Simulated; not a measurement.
Set up this calculation, as the native input.

```yaml
Task: density of states
Functional: PBEsol
Potentials_or_basis: built-in PAW
Cutoff: "420 eV (not typed: the program's choice for these potentials)"
k_mesh: 8 × 8 × 4
Occupations: fermi-dirac, width 0.05 eV
Spin: no spin polarisation
```

TiTeSe:

```
Te Se Ti
1.0
     3.68513    0.00000    0.00000
    -1.84256    3.19141    0.00000
     0.00000    0.00000    6.63475
Te Se Ti
1 1 1
Direct
  0.66667 0.33333 0.25167
  0.33333 0.66667 0.76962
  0.00000 0.00000 0.97872
```

The cell comes from a database or a generator and needn't be the stable form of this composition.

These files were run (other wordings do the same):

input.yaml

```yaml
crystal:
  lattice:
    - [3.6851279116, 0.0, 0.0]
    - [-1.8425639558, 3.1914143876, 0.0]
    - [0.0, 0.0, 6.6347506049]
  atoms:
    - { symbol: Te, position: [0.6666666667, 0.3333333333, 0.25166794] }
    - { symbol: Se, position: [0.3333333333, 0.6666666667, 0.76961768] }
    - { symbol: Ti, position: [0.0, 0.0, 0.97871539] }
hamiltonian:
  xc: pbesol
  pseudopotentials: { kind: paw }
kpoints:
  mp_grid: { grid: [8, 8, 4] }
scf:
  occupations: { method: fermi_dirac, width: 0.05 }
  n_extra_bands: 7
output:
  forces: true
  stress: true
  eigenvalues: true
  dos: { projected: false, de: 0.05, nscf_kmesh: { grid: [12, 12, 6] } }
```

Potentials or basis: built-in PAW.

The run is started by

```bash
$ dft run input.yaml --threads 2 --pin off --max-ram 5632MiB --backend cpu --events-out ev --progress --plain --runs-dir out
```

It gave:

```yaml
Pressure: -2.7 GPa
Largest_force: 0.103 eV/Å
Band_gap_on_the_k_mesh: none (metal or under the smearing width)
Density_of_states_at_the_Fermi_level: 0.83 states/eV per cell
```

Caveat: this functional lacks dispersion, which binds the layers, so the pressure and a relaxed spacing across them are unreliable; the PAW data sets come from PBE, with cores solved anew for the run's functional, which leaves a small shift of forces and pressure.

Wall time 8.3 s on 2 threads of Arm Neoverse V2 (shared host), peak memory 0.41 GiB.
